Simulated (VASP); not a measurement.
# TiTe (P6_3/mmc) in VASP: settings compared, part 13 of 14

VASP 6.6.1. Earlier steps stand in the parts before.

## (190) Equation of state, PBEsol, 19.85 Å³/atom

The input, INCAR:

```
PREC     = Accurate       # precision mode
ENCUT    = 550            # plane-wave cutoff, eV
EDIFF    = 1E-6           # SCF threshold, eV
ISMEAR   = 0              # smearing method
SIGMA    = 0.05           # smearing width, eV
LREAL    = False          # projectors in reciprocal space
LASPH    = True           # aspherical terms in the spheres
NELM     = 100            # most SCF steps
ALGO     = Normal         # electronic algorithm
ISIF     = 2              # what is computed and relaxed
LWAVE    = False          # write WAVECAR
LCHARG   = False          # write CHGCAR
GGA      = PS             # functional
ADDGRID  = False
```

The input, KPOINTS:

```
regular mesh
0
Gamma
  10 10 5
```

The input, POSCAR:

```
TiTe
1.0
    3.8031892657      0.0000000000      0.0000000000
   -1.9015946329      3.2936585195      0.0000000000
    0.0000000000      0.0000000000      6.3383188101
Te Ti
2 2
Direct
    0.6666666667      0.3333333333      0.7500000000
    0.3333333333      0.6666666667      0.2500000000
    0.0000000000      0.0000000000      0.5000000000
    0.0000000000      0.0000000000      0.0000000000
```

Command:

```
> cat potpaw_PBE.64/Te/POTCAR potpaw_PBE.64/Ti_sv/POTCAR > POTCAR
> mpirun -np 1 vasp_std > vasp.out
```

It took 48 s on 1 thread of AMD EPYC 9R14 (Zen 4), shared host; peak memory 0.21 GiB.

These settings aren't checked as converged: the numbers below hold their error.

What came out:

- Free energy: -26.1103 eV
- Pressure: 7.1 GPa
- Band gap on the k mesh: none (metal or under the smearing width)

Caveat: the PAW data sets were made with another functional, which shifts forces and pressure a little.

## (191) Equation of state, PBEsol, 21.08 Å³/atom

INCAR is that of step 190.

KPOINTS is that of step 190.

The input, POSCAR:

```
TiTe
1.0
    3.8800420780      0.0000000000      0.0000000000
   -1.9400210390      3.3602150073      0.0000000000
    0.0000000000      0.0000000000      6.4664001628
Te Ti
2 2
Direct
    0.6666666667      0.3333333333      0.7500000000
    0.3333333333      0.6666666667      0.2500000000
    0.0000000000      0.0000000000      0.5000000000
    0.0000000000      0.0000000000      0.0000000000
```

Command:

```
> cat potpaw_PBE.64/Te/POTCAR potpaw_PBE.64/Ti_sv/POTCAR > POTCAR
> mpirun -np 1 vasp_std > vasp.out
```

It took 56 s on 1 thread of AMD EPYC 9R14 (Zen 4), shared host; peak memory 0.22 GiB.

These settings aren't checked as converged: the numbers below hold their error.

Results:

| Quantity | Value |
| --- | --- |
| Free energy | -26.2227 eV |
| Pressure | 0.5 GPa |
| Band gap on the k mesh | none (metal or under the smearing width) |

Caveat: the PAW data sets were made with another functional, which shifts forces and pressure a little.

## (192) Equation of state, PBEsol, 19.85 Å³/atom

Edit INCAR of step 191 so:

```diff
@@ -1,2 +1,2 @@
-PREC     = Accurate       # precision mode
+PREC     = Low            # precision mode
 ENCUT    = 550            # plane-wave cutoff, eV
```

KPOINTS is that of step 191.

The input, POSCAR:

```
TiTe
1.0
    3.8031892657      0.0000000000      0.0000000000
   -1.9015946329      3.2936585195      0.0000000000
    0.0000000000      0.0000000000      6.3383188101
Te Ti
2 2
Direct
    0.6666666667      0.3333333333      0.7500000000
    0.3333333333      0.6666666667      0.2500000000
    0.0000000000      0.0000000000      0.5000000000
    0.0000000000      0.0000000000      0.0000000000
```

Potentials or basis: VASP PAW PBE potentials, release 64 (Te, Ti_sv).

Command:

```
> cat potpaw_PBE.64/Te/POTCAR potpaw_PBE.64/Ti_sv/POTCAR > POTCAR
> mpirun -np 1 vasp_std > vasp.out
```

Run time: 29 s. Hardware: 1 thread of AMD EPYC 9R14 (Zen 4), shared host; peak memory 0.14 GiB.

These settings aren't checked as converged: the numbers below hold their error.

What came out:

| Quantity | Value |
| --- | --- |
| Free energy | -26.1108 eV |
| Pressure | 7.1 GPa |
| Band gap on the k mesh | none (metal or under the smearing width) |

Caveat: the PAW data sets were made with another functional, which shifts forces and pressure a little.

## (193) Equation of state, PBEsol, 21.08 Å³/atom

INCAR is that of step 192.

KPOINTS is that of step 192.

The input, POSCAR:

```
TiTe
1.0
    3.8800420780      0.0000000000      0.0000000000
   -1.9400210390      3.3602150073      0.0000000000
    0.0000000000      0.0000000000      6.4664001628
Te Ti
2 2
Direct
    0.6666666667      0.3333333333      0.7500000000
    0.3333333333      0.6666666667      0.2500000000
    0.0000000000      0.0000000000      0.5000000000
    0.0000000000      0.0000000000      0.0000000000
```

Command:

```
> cat potpaw_PBE.64/Te/POTCAR potpaw_PBE.64/Ti_sv/POTCAR > POTCAR
> mpirun -np 1 vasp_std > vasp.out
```

Run time: 31 s. Hardware: 1 thread of AMD EPYC 9R14 (Zen 4), shared host; peak memory 0.15 GiB.

These settings aren't checked as converged: the numbers below hold their error.

Results:

```yaml
Free_energy: -26.2237 eV
Pressure: 0.5 GPa
Band_gap_on_the_k_mesh: none (metal or under the smearing width)
```

Caveat: the PAW data sets were made with another functional, which shifts forces and pressure a little.

## (194) Equation of state, PBEsol, 19.85 Å³/atom

Edit INCAR of step 193 so:

```diff
@@ -1,2 +1,2 @@
-PREC     = Low            # precision mode
+PREC     = Normal         # precision mode
 ENCUT    = 550            # plane-wave cutoff, eV
```

KPOINTS is that of step 193.

The input, POSCAR:

```
TiTe
1.0
    3.8031892657      0.0000000000      0.0000000000
   -1.9015946329      3.2936585195      0.0000000000
    0.0000000000      0.0000000000      6.3383188101
Te Ti
2 2
Direct
    0.6666666667      0.3333333333      0.7500000000
    0.3333333333      0.6666666667      0.2500000000
    0.0000000000      0.0000000000      0.5000000000
    0.0000000000      0.0000000000      0.0000000000
```

Command:

```
> cat potpaw_PBE.64/Te/POTCAR potpaw_PBE.64/Ti_sv/POTCAR > POTCAR
> mpirun -np 1 vasp_std > vasp.out
```

Run time: 27 s. Hardware: 1 thread of AMD EPYC 9R14 (Zen 4), shared host; peak memory 0.18 GiB.

The run converged, but some of its settings lie outside the range that counts as converged, so its numbers aren't taken as properties of the crystal.

What came out:

```yaml
Free_energy: -26.1104 eV
Pressure: 7.1 GPa
Band_gap_on_the_k_mesh: none (metal or under the smearing width)
```

Caveat: the PAW data sets were made with another functional, which shifts forces and pressure a little.

## (195) Equation of state, PBEsol, 21.08 Å³/atom

INCAR is that of step 194.

KPOINTS is that of step 194.

The input, POSCAR:

```
TiTe
1.0
    3.8800420780      0.0000000000      0.0000000000
   -1.9400210390      3.3602150073      0.0000000000
    0.0000000000      0.0000000000      6.4664001628
Te Ti
2 2
Direct
    0.6666666667      0.3333333333      0.7500000000
    0.3333333333      0.6666666667      0.2500000000
    0.0000000000      0.0000000000      0.5000000000
    0.0000000000      0.0000000000      0.0000000000
```

Potentials or basis: VASP PAW PBE potentials, release 64 (Te, Ti_sv).

Command:

```
> cat potpaw_PBE.64/Te/POTCAR potpaw_PBE.64/Ti_sv/POTCAR > POTCAR
> mpirun -np 1 vasp_std > vasp.out
```

It took 29 s on 1 thread of AMD EPYC 9R14 (Zen 4), shared host; peak memory 0.18 GiB.

These settings aren't checked as converged: the numbers below hold their error.

Results:

| Property | Result |
| --- | --- |
| Free energy | -26.2226 eV |
| Pressure | 0.5 GPa |
| Band gap on the k mesh | none (metal or under the smearing width) |

Caveat: the PAW data sets were made with another functional, which shifts forces and pressure a little.

## (196) Equation of state, PBEsol, 19.85 Å³/atom

Edit INCAR of step 195 so:

```diff
@@ -1,2 +1,2 @@
-PREC     = Normal         # precision mode
+PREC     = Accurate       # precision mode
 ENCUT    = 550            # plane-wave cutoff, eV
@@ -5,3 +5,3 @@
 SIGMA    = 0.05           # smearing width, eV
-LREAL    = False          # projectors in reciprocal space
+LREAL    = Auto         
 LASPH    = True           # aspherical terms in the spheres
```

KPOINTS is that of step 195.

The input, POSCAR:

```
TiTe
1.0
    3.8031892657      0.0000000000      0.0000000000
   -1.9015946329      3.2936585195      0.0000000000
    0.0000000000      0.0000000000      6.3383188101
Te Ti
2 2
Direct
    0.6666666667      0.3333333333      0.7500000000
    0.3333333333      0.6666666667      0.2500000000
    0.0000000000      0.0000000000      0.5000000000
    0.0000000000      0.0000000000      0.0000000000
```

Command:

```
> cat potpaw_PBE.64/Te/POTCAR potpaw_PBE.64/Ti_sv/POTCAR > POTCAR
> mpirun -np 1 vasp_std > vasp.out
```

Wall time 70 s (1 thread of AMD EPYC 9R14 (Zen 4), shared host); peak memory 0.19 GiB.

These settings aren't checked as converged: the numbers below hold their error.

What came out:

| Quantity | Value |
| --- | --- |
| Free energy | -26.1091 eV |
| Pressure | 7.1 GPa |
| Band gap on the k mesh | none (metal or under the smearing width) |

Caveat: the PAW data sets were made with another functional, which shifts forces and pressure a little.

## (197) Equation of state, PBEsol, 21.08 Å³/atom

INCAR is that of step 196.

KPOINTS is that of step 196.

The input, POSCAR:

```
TiTe
1.0
    3.8800420780      0.0000000000      0.0000000000
   -1.9400210390      3.3602150073      0.0000000000
    0.0000000000      0.0000000000      6.4664001628
Te Ti
2 2
Direct
    0.6666666667      0.3333333333      0.7500000000
    0.3333333333      0.6666666667      0.2500000000
    0.0000000000      0.0000000000      0.5000000000
    0.0000000000      0.0000000000      0.0000000000
```

Command:

```
> cat potpaw_PBE.64/Te/POTCAR potpaw_PBE.64/Ti_sv/POTCAR > POTCAR
> mpirun -np 1 vasp_std > vasp.out
```

Run time: 74 s. Hardware: 1 thread of AMD EPYC 9R14 (Zen 4), shared host; peak memory 0.19 GiB.

These settings aren't checked as converged: the numbers below hold their error.

Results:

```yaml
Free_energy: -26.2216 eV
Pressure: 0.6 GPa
Band_gap_on_the_k_mesh: none (metal or under the smearing width)
```

Caveat: the PAW data sets were made with another functional, which shifts forces and pressure a little.

## (198) Equation of state, PBEsol, 19.85 Å³/atom

Edit INCAR of step 197 so:

```diff
@@ -2,6 +2,6 @@
 ENCUT    = 550            # plane-wave cutoff, eV
-EDIFF    = 1E-6           # SCF threshold, eV
+EDIFF    = 1E-4           # SCF threshold, eV
 ISMEAR   = 0              # smearing method
 SIGMA    = 0.05           # smearing width, eV
-LREAL    = Auto         
+LREAL    = False          # projectors in reciprocal space
 LASPH    = True           # aspherical terms in the spheres
```

KPOINTS is that of step 197.

The input, POSCAR:

```
TiTe
1.0
    3.8031892657      0.0000000000      0.0000000000
   -1.9015946329      3.2936585195      0.0000000000
    0.0000000000      0.0000000000      6.3383188101
Te Ti
2 2
Direct
    0.6666666667      0.3333333333      0.7500000000
    0.3333333333      0.6666666667      0.2500000000
    0.0000000000      0.0000000000      0.5000000000
    0.0000000000      0.0000000000      0.0000000000
```

Potentials or basis: VASP PAW PBE potentials, release 64 (Te, Ti_sv).

Command:

```
> cat potpaw_PBE.64/Te/POTCAR potpaw_PBE.64/Ti_sv/POTCAR > POTCAR
> mpirun -np 1 vasp_std > vasp.out
```

Wall time 38 s (1 thread of AMD EPYC 9R14 (Zen 4), shared host); peak memory 0.21 GiB.

The run converged, but some of its settings lie outside the range that counts as converged, so its numbers aren't taken as properties of the crystal.

Results:

| Quantity | Value |
| --- | --- |
| Free energy | -26.1103 eV |
| Pressure | 7.1 GPa |
| Band gap on the k mesh | none (metal or under the smearing width) |

Caveat: the PAW data sets were made with another functional, which shifts forces and pressure a little.

## (199) Equation of state, PBEsol, 21.08 Å³/atom

INCAR is that of step 198.

KPOINTS is that of step 198.

The input, POSCAR:

```
TiTe
1.0
    3.8800420780      0.0000000000      0.0000000000
   -1.9400210390      3.3602150073      0.0000000000
    0.0000000000      0.0000000000      6.4664001628
Te Ti
2 2
Direct
    0.6666666667      0.3333333333      0.7500000000
    0.3333333333      0.6666666667      0.2500000000
    0.0000000000      0.0000000000      0.5000000000
    0.0000000000      0.0000000000      0.0000000000
```

Command:

```
> cat potpaw_PBE.64/Te/POTCAR potpaw_PBE.64/Ti_sv/POTCAR > POTCAR
> mpirun -np 1 vasp_std > vasp.out
```

Wall time 42 s (1 thread of AMD EPYC 9R14 (Zen 4), shared host); peak memory 0.22 GiB.

These settings aren't checked as converged: the numbers below hold their error.

What came out:

```
Free energy            : -26.2227 eV
Pressure               : 0.5 GPa
Band gap on the k mesh : none (metal or under the smearing width)
```

Caveat: the PAW data sets were made with another functional, which shifts forces and pressure a little.

## (200) Equation of state, PBEsol, 19.85 Å³/atom

Edit INCAR of step 199 so:

```diff
@@ -1,4 +1,4 @@
 PREC     = Accurate       # precision mode
-ENCUT    = 550            # plane-wave cutoff, eV
-EDIFF    = 1E-4           # SCF threshold, eV
+ENCUT    = 450            # plane-wave cutoff, eV
+EDIFF    = 1E-6           # SCF threshold, eV
 ISMEAR   = 0              # smearing method
```

The input, KPOINTS:

```
regular mesh
0
Gamma
  12 12 6
```

The input, POSCAR:

```
TiTe
1.0
    3.8031892657      0.0000000000      0.0000000000
   -1.9015946329      3.2936585195      0.0000000000
    0.0000000000      0.0000000000      6.3383188101
Te Ti
2 2
Direct
    0.6666666667      0.3333333333      0.7500000000
    0.3333333333      0.6666666667      0.2500000000
    0.0000000000      0.0000000000      0.5000000000
    0.0000000000      0.0000000000      0.0000000000
```

Command:

```
> cat potpaw_PBE.64/Te/POTCAR potpaw_PBE.64/Ti_sv/POTCAR > POTCAR
> mpirun -np 1 vasp_std > vasp.out
```

Wall time 64 s (1 thread of AMD EPYC 9R14 (Zen 4), shared host); peak memory 0.22 GiB.

These settings aren't checked as converged: the numbers below hold their error.

What came out:

- Free energy: -26.1062 eV
- Pressure: 7.1 GPa
- Band gap on the k mesh: none (metal or under the smearing width)

Caveat: the PAW data sets were made with another functional, which shifts forces and pressure a little.

## (201) Equation of state, PBEsol, 21.08 Å³/atom

INCAR is that of step 200.

KPOINTS is that of step 200.

The input, POSCAR:

```
TiTe
1.0
    3.8800420780      0.0000000000      0.0000000000
   -1.9400210390      3.3602150073      0.0000000000
    0.0000000000      0.0000000000      6.4664001628
Te Ti
2 2
Direct
    0.6666666667      0.3333333333      0.7500000000
    0.3333333333      0.6666666667      0.2500000000
    0.0000000000      0.0000000000      0.5000000000
    0.0000000000      0.0000000000      0.0000000000
```

Potentials or basis: VASP PAW PBE potentials, release 64 (Te, Ti_sv).

Command:

```
> cat potpaw_PBE.64/Te/POTCAR potpaw_PBE.64/Ti_sv/POTCAR > POTCAR
> mpirun -np 1 vasp_std > vasp.out
```

It took 66 s on 1 thread of AMD EPYC 9R14 (Zen 4), shared host; peak memory 0.22 GiB.

The run converged, but some of its settings lie outside the range that counts as converged, so its numbers aren't taken as properties of the crystal.

What came out:

| Property | Result |
| --- | --- |
| Free energy | -26.2192 eV |
| Pressure | 0.4 GPa |
| Band gap on the k mesh | none (metal or under the smearing width) |

Caveat: the PAW data sets were made with another functional, which shifts forces and pressure a little.

## (202) Equation of state, PBEsol, 19.85 Å³/atom

Edit INCAR of step 201 so:

```diff
@@ -1,3 +1,3 @@
 PREC     = Accurate       # precision mode
-ENCUT    = 450            # plane-wave cutoff, eV
+ENCUT    = 700            # plane-wave cutoff, eV
 EDIFF    = 1E-6           # SCF threshold, eV
```

The input, KPOINTS:

```
regular mesh
0
Gamma
  10 10 5
```

The input, POSCAR:

```
TiTe
1.0
    3.8031892657      0.0000000000      0.0000000000
   -1.9015946329      3.2936585195      0.0000000000
    0.0000000000      0.0000000000      6.3383188101
Te Ti
2 2
Direct
    0.6666666667      0.3333333333      0.7500000000
    0.3333333333      0.6666666667      0.2500000000
    0.0000000000      0.0000000000      0.5000000000
    0.0000000000      0.0000000000      0.0000000000
```

Command:

```
> cat potpaw_PBE.64/Te/POTCAR potpaw_PBE.64/Ti_sv/POTCAR > POTCAR
> mpirun -np 1 vasp_std > vasp.out
```

Wall time 77 s (1 thread of AMD EPYC 9R14 (Zen 4), shared host); peak memory 0.28 GiB.

The run converged, but some of its settings lie outside the range that counts as converged, so its numbers aren't taken as properties of the crystal.

What came out:

```
Free energy            : -26.1116 eV
Pressure               : 7.1 GPa
Band gap on the k mesh : none (metal or under the smearing width)
```

Caveat: the PAW data sets were made with another functional, which shifts forces and pressure a little.

## (203) Equation of state, PBEsol, 21.08 Å³/atom

INCAR is that of step 202.

KPOINTS is that of step 202.

The input, POSCAR:

```
TiTe
1.0
    3.8800420780      0.0000000000      0.0000000000
   -1.9400210390      3.3602150073      0.0000000000
    0.0000000000      0.0000000000      6.4664001628
Te Ti
2 2
Direct
    0.6666666667      0.3333333333      0.7500000000
    0.3333333333      0.6666666667      0.2500000000
    0.0000000000      0.0000000000      0.5000000000
    0.0000000000      0.0000000000      0.0000000000
```

Command:

```
> cat potpaw_PBE.64/Te/POTCAR potpaw_PBE.64/Ti_sv/POTCAR > POTCAR
> mpirun -np 1 vasp_std > vasp.out
```

Run time: 76 s. Hardware: 1 thread of AMD EPYC 9R14 (Zen 4), shared host; peak memory 0.28 GiB.

The run converged, but some of its settings lie outside the range that counts as converged, so its numbers aren't taken as properties of the crystal.

What came out:

- Free energy: -26.2239 eV
- Pressure: 0.5 GPa
- Band gap on the k mesh: none (metal or under the smearing width)

Caveat: the PAW data sets were made with another functional, which shifts forces and pressure a little.

## (204) Equation of state, PBEsol, 19.85 Å³/atom

Edit INCAR of step 203 so:

```diff
@@ -1,3 +1,3 @@
 PREC     = Accurate       # precision mode
-ENCUT    = 700            # plane-wave cutoff, eV
+ENCUT    = 550            # plane-wave cutoff, eV
 EDIFF    = 1E-6           # SCF threshold, eV
```

The input, KPOINTS:

```
regular mesh
0
Gamma
  12 12 6
```

The input, POSCAR:

```
TiTe
1.0
    3.8031892657      0.0000000000      0.0000000000
   -1.9015946329      3.2936585195      0.0000000000
    0.0000000000      0.0000000000      6.3383188101
Te Ti
2 2
Direct
    0.6666666667      0.3333333333      0.7500000000
    0.3333333333      0.6666666667      0.2500000000
    0.0000000000      0.0000000000      0.5000000000
    0.0000000000      0.0000000000      0.0000000000
```

Potentials or basis: VASP PAW PBE potentials, release 64 (Te, Ti_sv).

Command:

```
> cat potpaw_PBE.64/Te/POTCAR potpaw_PBE.64/Ti_sv/POTCAR > POTCAR
> mpirun -np 1 vasp_std > vasp.out
```

Wall time 76 s (1 thread of AMD EPYC 9R14 (Zen 4), shared host); peak memory 0.25 GiB.

These settings aren't checked as converged: the numbers below hold their error.

What came out:

* Free energy: -26.1078 eV
* Pressure: 7.1 GPa
* Band gap on the k mesh: none (metal or under the smearing width)

Caveat: the PAW data sets were made with another functional, which shifts forces and pressure a little.

## (205) Equation of state, PBEsol, 21.08 Å³/atom

INCAR is that of step 204.

KPOINTS is that of step 204.

The input, POSCAR:

```
TiTe
1.0
    3.8800420780      0.0000000000      0.0000000000
   -1.9400210390      3.3602150073      0.0000000000
    0.0000000000      0.0000000000      6.4664001628
Te Ti
2 2
Direct
    0.6666666667      0.3333333333      0.7500000000
    0.3333333333      0.6666666667      0.2500000000
    0.0000000000      0.0000000000      0.5000000000
    0.0000000000      0.0000000000      0.0000000000
```

Command:

```
> cat potpaw_PBE.64/Te/POTCAR potpaw_PBE.64/Ti_sv/POTCAR > POTCAR
> mpirun -np 1 vasp_std > vasp.out
```

It took 85 s on 1 thread of AMD EPYC 9R14 (Zen 4), shared host; peak memory 0.26 GiB.

The run converged, but some of its settings lie outside the range that counts as converged, so its numbers aren't taken as properties of the crystal.

Results:

| Property | Result |
| --- | --- |
| Free energy | -26.2206 eV |
| Pressure | 0.5 GPa |
| Band gap on the k mesh | none (metal or under the smearing width) |

Caveat: the PAW data sets were made with another functional, which shifts forces and pressure a little.

(Continued in part 14 of 14.)
